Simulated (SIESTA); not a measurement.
AlAs in SIESTA: the effect of strain zz

AlAs:

```xyz
2
Lattice="0.0000 2.8304 2.7172 2.8304 0.0000 2.7172 2.8304 2.8304 0.0000" Properties=species:S:1:pos:R:3 pbc="T T T"
As    4.2456    4.2456    4.0758
Al    0.0000    0.0000    0.0000
```

The cell isn't the ideal one: cell strained along z.

Alike in all runs:

- Program: SIESTA 5.4.2
- Task: single point
- Functional: PBE
- Potentials or basis: PseudoDojo 0.4 standard (PBE files)
- Basis: DZP (energy shift 0.003 Ry; two zetas on semicore shells)
- Grid cutoff: 500 Ry
- Energy shift: 0.003 Ry
- k mesh: 8 × 8 × 8
- Occupations: fermi-dirac, width 0.05 eV
- Spin: no spin polarisation

```csv
strain zz,gap on the mesh (eV),pressure (GPa)
-0.04,?,?
-0.02,1.41,5.2
-0.01,1.49,4.3
0,1.57,3.5
0.01,1.56,2.7
0.02,1.54,1.9
0.04,1.50,0.4
```

Q: What does the run with strain zz -0.04 give?

A: gap on the mesh 1.25 eV; pressure 7.1 GPa.

Worked out: A parabola through the other rows of the gap on the mesh, of slope 13.4 eV per unit of strain zz there, extrapolates to 1.20 eV, against the run's 1.25. A straight line through the other rows of the pressure, of slope -79.7 GPa per unit of strain zz, extrapolates to 6.7 GPa, against the run's 7.1.

Caveats: the basis of atomic orbitals isn't converged, which shifts pressures, moduli and gaps.

A k mesh can miss the band edges.

Timing: 7 timed runs behind this (PBE single point; inputs of 2 atoms) took 31 to 40 s of wall time each (median 35 s), on one thread of Intel Xeon 6975P-C (Granite Rapids). Launch command of the longest: `siesta AlAs.fdf > AlAs.out 2>&1`. The hosts were shared, so the times are rough.
